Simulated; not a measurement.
The cell is COD entry 2106735, as deposited and not checked against the literature; nothing was relaxed.

CaGaN: DFT, PBE, PAW with the program's default frozen-core files, scalar-relativistic.

```yaml
crystal:
  lattice:
    - [3.57, 0.0, 0.0]
    - [0.0, 3.57, 0.0]
    - [0.0, 0.0, 7.558]
  atoms:
    - { symbol: Ca, position: [0.0, 0.5, 0.6503] }
    - { symbol: Ca, position: [0.5, 0.0, 0.3497] }
    - { symbol: Ga, position: [0.0, 0.5, 0.0839] }
    - { symbol: Ga, position: [0.5, 0.0, 0.9161] }
    - { symbol: "N", position: [0.0, 0.5, 0.33] }
    - { symbol: "N", position: [0.5, 0.0, 0.67] }
kpoints:
  mp_grid: { grid: [7, 7, 4] }
  band_path:
    path:
      - [0.0, 0.0, 0.0]
      - [0.0, 0.5, 0.0]
      - [0.5, 0.5, 0.0]
      - [0.0, 0.0, 0.0]
      - [0.0, 0.0, 0.5]
      - [0.0, 0.5, 0.5]
      - [0.5, 0.5, 0.5]
      - [0.0, 0.0, 0.5]
      - [0.0, 0.5, 0.0]
    npoints: 8
scf:
  occupations: { method: fermi_dirac, width: 0.01 }
hamiltonian:
  xc: pbe
  pseudopotentials: { kind: paw }
output:
  forces: true
  stress: true
  eigenvalues: true
  efg: { contact_densities: true }
  populations: true
  bader: true
  dos: { projected: true, de: 0.2, e_range: [-14, 8] }
```

Output:

```
Engine: dft
Pseudopotentials: kind: paw
Pseudopotential: Ca, paw, valence charge 10, recommended cutoff 420 eV (normal)
Pseudopotential: Ga, paw, valence charge 13, recommended cutoff 420 eV (normal)
Pseudopotential: N, paw, valence charge 5, recommended cutoff 420 eV (normal)
Functional definition: PBE
  parameter kappa = 0.804
  parameter beta = 0.06672455060314922
  exchange = pbe_x(kappa = kappa, mu = beta*pi^2/3)
  correlation = pbe_c(beta = beta)
Crystal: 6 atoms, lattice volume = 96.326 Å³
Basis set: ecut = 420 eV, 1869 PW (Γ), exchange–correlation on 48×48×108 points (8 copies of the dense FFT grid, shifted against one another)
Bands: 34, of which v1, the nominal top of the filled ones, is band 28 counted from 1 (27 counted from 0)
Symmetry: 16 space group operations
Space group: P4/nmm (ITA 129), of the structure as read, at distance tolerance 4.6e-5 Å
k-points: 30 of 196
Non-local potential: Ca, projectors of the file, l = 0: 3, l = 1: 2, l = 2: 2
Non-local potential: Ga, projectors of the file, l = 0: 2, l = 1: 2, l = 2: 3, l = 3: 1
Non-local potential: N, projectors of the file, l = 0: 2, l = 1: 2, l = 2: 1
PAW form: soft (Blöchl's): semilocal exchange-correlation on the pseudo side does not see the compensation charge
PAW one-centre angular grid: Ca, 110 points (default); XC on 64 Gauss nodes
PAW one-centre angular grid: Ga, 590 points (default); XC on 64 Gauss nodes
PAW one-centre angular grid: N, 110 points (default); XC on 64 Gauss nodes
Initial density: superposition of atomic densities (neutral atoms: chi_scale 0, normalization atom), corrected by the library's trained network
Initial wavefunctions: pseudopotential atomic-orbital guess
Functional: x = pbe(κ = 0.804, μ = 0.2195149727645171), c = pbe(β = 0.06672455060314922)
SCF iter   1: F=—  HF=-11972.038878 eV  |F-HF|=—  |Δ(HF+E_count)|=         —  Δρ=2.29e-3  dr2=1.77e-2  ethr=1.77e-3  ⟨swp⟩=9.7  Hψ=4978  notcnv=0
preconditioner: auto → Resta (q_TF=auto, 2.492 Å⁻¹)  ε∞=4.0  [insulator: Δε(μ)=0.048 eV  Ē_g=15.735 eV  σ=0.010 eV  W_gap=0.52  n_scr=28 (ndim 8)  ℏωp=27.3 eV  f_vac=0.000  D(μ)=2.38/eV (n_scr^D=16)  ε∞_Penn≈4.0]
SCF iter   2: F=—  HF=-11972.036473 eV  |F-HF|=—  |Δ(HF+E_count)|=   2.41e-3  Δρ=1.21e-3  dr2=4.14e-3  ethr=3.15e-5  ⟨swp⟩=2.2  Hψ=1424  notcnv=0  defer=47
preconditioner: auto → Kerker (q_TF=auto, 2.492 Å⁻¹)  [metal: Δε(μ)=0.038 eV  Ē_g=15.738 eV  σ=0.010 eV  W_gap=0.50  n_scr=28 (ndim 8)  ℏωp=27.3 eV  f_vac=0.000  D(μ)=2.59/eV (n_scr^D=16)]
SCF iter   3: F=—  HF=-11972.035888 eV  |F-HF|=—  |Δ(HF+E_count)|=   5.85e-4  Δρ=8.19e-4  dr2=6.88e-4  ethr=7.39e-6  ⟨swp⟩=2.7  Hψ=1400  notcnv=0  defer=47
SCF iter   4: F=—  HF=-11972.035782 eV  |F-HF|=—  |Δ(HF+E_count)|=   1.06e-4  Δρ=2.72e-4  dr2=1.57e-4  ethr=1.23e-6  ⟨swp⟩=2.0  Hψ=1189  notcnv=0  defer=47
SCF iter   5: F=—  HF=-11972.035767 eV  |F-HF|=—  |Δ(HF+E_count)|=   1.42e-5  Δρ=1.43e-4  dr2=2.62e-5  ethr=2.81e-7  ⟨swp⟩=2.0  Hψ=1218  notcnv=0  defer=47
SCF iter   6: F=—  HF=-11972.035580 eV  |F-HF|=—  |Δ(HF+E_count)|=   1.88e-4  Δρ=4.10e-5  dr2=1.60e-6  ethr=4.68e-8  ⟨swp⟩=2.0  Hψ=1679  notcnv=0  defer=47
SCF iter   7: F=—  HF=-11972.035579 eV  |F-HF|=—  |Δ(HF+E_count)|=   1.02e-6  Δρ=1.78e-5  dr2=4.88e-7  ethr=2.86e-9  ⟨swp⟩=2.0  Hψ=1570  notcnv=0  defer=47
SCF iter   8: F=-11972.035579 eV  HF=-11972.035579 eV  |F-HF|=3.97e-9  |Δ(HF+E_count)|=   4.22e-8  Δρ=5.27e-6  dr2=4.73e-8  ethr=1.79e-10  ⟨swp⟩=7.6  Hψ=4491  notcnv=0
SCF 1 converged in 8 iterations: F = -11972.035579 eV  dr2 = 4.73e-8
  greatest PAW one-centre occupation: 0.995 electrons in one spin orbital (limit 2), on the Ca atom at site 1 (counted from 0), in its partial waves of l = 0
NSCF: frozen V_eff on 65 k-points
SCF converged after 8 iterations
Free energy (F): -11972.035579 eV
Harris-Foulkes:  -11972.035579 eV  (|F-HF|=3.97e-9)
Internal energy: -11972.034676 eV  (E = F + TS)
E sigma→0 (E₀):  -11972.035127 eV
Entropy (-TS):   -0.000903 eV (-0.150 meV/atom)
Fermi energy:    9.222775 eV
--- Per-component energies (eV) ---
  E_band       = -280.337577
  E_kinetic    = 1048.579531
  E_local      = -5479.444896  (includes V_loc(G=0)·N_el)
  E_nonlocal   = 1065.519637
  E_hartree    = 2341.342418
  E_xc         = -535.624971
  E_vxc        = -614.673737  (∫ρ·V_xc dr)
  E_paw        = -5944.748386  (= ΣΔE_a)
  E_vpaw       = -983.002897  (= ΣTr[D̂ρ^β])
  E_aug_tail   = 0.000002  (compensation charges beyond the density's cutoff)
  E_ewald      = -4467.658010
  E_smearing   = -0.000903  (= −TS)
  E_closure    = 0.000000  (closes the sum)
  Σ components = -11972.035579   (vs F -11972.035579, Δ=0.00e0)
--- Forces (eV/Å), atoms counted from 1 ---
  atom   1  Ca     0.00000000     0.00000000    -0.14316766
  atom   2  Ca     0.00000000     0.00000000     0.14316766
  atom   3  Ga     0.00000000     0.00000000    -0.02215124
  atom   4  Ga     0.00000000     0.00000000     0.02215124
  atom   5  N      0.00000000     0.00000000    -0.05152267
  atom   6  N      0.00000000     0.00000000     0.05152267
  max |Σ_I F_I| component: 0.00e0 eV/Å
--- Stress (GPa, compression-positive) ---
        0.819778       0.000000       0.000000
        0.000000       0.819778       0.000000
        0.000000       0.000000       0.674159
  P = ⅓ Tr σ = 0.7712 GPa (7.712 kbar)
--- PAW observables at the nuclei: V_zz in 10²¹ V/m², potentials from the cell's mean, atoms counted from 1 ---
  atom   1  Ca V_zz =    +3.269986   η = 0.0000   by run symmetry: allowed
            electrostatic potential = -2217.307401 V   contact ρ = 41254.069225 e/Å³
  atom   2  Ca V_zz =    +3.269986   η = 0.0000   by run symmetry: allowed
            electrostatic potential = -2217.307401 V   contact ρ = 41254.069225 e/Å³
  atom   3  Ga V_zz =   -17.626152   η = 0.0000   by run symmetry: allowed
            electrostatic potential = -4131.869546 V   contact ρ = 187426.464928 e/Å³
  atom   4  Ga V_zz =   -17.626152   η = 0.0000   by run symmetry: allowed
            electrostatic potential = -4131.869546 V   contact ρ = 187426.464928 e/Å³
  atom   5  N  V_zz =    +2.867787   η = 0.0000   by run symmetry: allowed
            electrostatic potential = -516.730846 V   contact ρ = 1415.981621 e/Å³
  atom   6  N  V_zz =    +2.867787   η = 0.0000   by run symmetry: allowed
            electrostatic potential = -516.730846 V   contact ρ = 1415.981621 e/Å³
--- Band table (eV; the first three rows and the last of 30) ---
  k-point 0: bands = ["-30.2882", "-30.2261", "-11.5932", "-11.3620", "-11.2669", "-11.2669", "-11.1409", "-11.1409", "-5.9206", "-5.9071", "-5.5999", "-5.5805", "-5.3908", "-5.3908", "-5.3786", "-5.3038", "-5.2964", "-5.2964", "-3.8579", "-3.5024", "0.8032", "4.9419", "6.5296", "8.1058", "8.1058", "8.4264", "8.4264", "11.3154", "11.3406", "11.3406", "11.8080", "12.5332", "12.8117", "13.7375"]
  k-point 1: bands = ["-30.2881", "-30.2261", "-11.5911", "-11.3656", "-11.2670", "-11.2670", "-11.1408", "-11.1408", "-5.9342", "-5.8795", "-5.5999", "-5.5805", "-5.3908", "-5.3908", "-5.3786", "-5.3038", "-5.2963", "-5.2963", "-3.8160", "-3.5547", "0.7438", "4.8931", "6.9202", "8.1150", "8.1150", "8.3819", "8.3819", "11.0580", "11.3544", "11.5633", "11.5633", "12.5355", "12.6954", "14.1103"]
  k-point 2: bands = ["-30.2881", "-30.2262", "-11.5889", "-11.3694", "-11.2671", "-11.2671", "-11.1407", "-11.1407", "-5.9382", "-5.8614", "-5.5999", "-5.5805", "-5.3909", "-5.3909", "-5.3786", "-5.3038", "-5.2961", "-5.2961", "-3.7400", "-3.6412", "0.6865", "4.8556", "7.3998", "8.1273", "8.1273", "8.3362", "8.3362", "10.3005", "11.3984", "11.8573", "11.8573", "12.5812", "12.6531", "13.5633"]
  k-point 29: bands = ["-30.2247", "-30.2216", "-11.5182", "-11.4863", "-11.4424", "-11.4011", "-11.2918", "-11.2836", "-5.8584", "-5.8548", "-5.5196", "-5.5029", "-5.4357", "-5.4084", "-5.4015", "-5.4002", "-5.3025", "-5.3003", "-3.2777", "-3.2698", "4.0460", "4.7815", "5.9217", "6.3400", "6.9421", "7.0955", "8.0166", "8.2560", "9.1160", "9.6290", "11.1003", "11.2550", "13.7114", "14.1022"]
--- Löwdin populations: 6 sites ---
  site symbol       q [e]
     0     Ca      8.3173
     1     Ca      8.3173
     2     Ga     13.1019
     3     Ga     13.1019
     4      N      6.2624
     5      N      6.2624
  spilling = 0.011375 (of n_electrons = 56.000000)
--- Bader charges: 6 sites ---
  site symbol  charge [e]  shift [e]
     0     Ca      1.4192     0.0002
     1     Ca      1.4192     0.0002
     2     Ga      0.2719     0.0045
     3     Ga      0.2720     0.0045
     4      N     -1.6912     0.0043
     5      N     -1.6912     0.0043
  estimated error of the sums over rays = 3.9e-4 e
```

populations.tsv:

```
# site	symbol	l	j	q
# orbitals = lowdin
# n_electrons = 56.000000
# spilling = 0.011375
0	Ca	0_3S	-	1.972478
0	Ca	0_4S	-	0.365208
0	Ca	1_3P	-	5.979568
1	Ca	0_3S	-	1.972478
1	Ca	0_4S	-	0.365208
1	Ca	1_3P	-	5.979568
2	Ga	0_4S	-	1.162726
2	Ga	1_4P	-	1.960816
2	Ga	2_3D	-	9.978340
3	Ga	0_4S	-	1.162726
3	Ga	1_4P	-	1.960816
3	Ga	2_3D	-	9.978340
4	N	0_2S	-	1.653365
4	N	1_2P	-	4.609002
5	N	0_2S	-	1.653365
5	N	1_2P	-	4.609002
```

bader_charges.tsv:

```
# site	symbol	x_ang	y_ang	z_ang	partial_charge_e	electrons	volume_ang3	relative_density_drop	shared_charge_e	partial_wave_shift_e
# quadrature_error_electrons = 3.9e-4
0	Ca	0.0000	1.7850	4.9150	1.41919	18.58081	12.52	-	1.41919	0.00018
1	Ca	1.7850	0.0000	2.6430	1.41920	18.58080	12.52	-	1.41920	0.00018
2	Ga	0.0000	1.7850	0.6341	0.27194	30.72806	18.44	-	0.27194	0.00451
3	Ga	1.7850	0.0000	6.9239	0.27198	30.72802	18.44	-	0.27198	0.00451
4	N	0.0000	1.7850	2.4941	-1.69116	8.69116	17.20	-	-1.69116	0.00433
5	N	1.7850	0.0000	5.0639	-1.69116	8.69116	17.20	-	-1.69116	0.00433
```

Time and hardware: the run behind this (6 atoms in its input) needed 28 s of wall time on 2 threads (processor not recorded). The program was a development build.
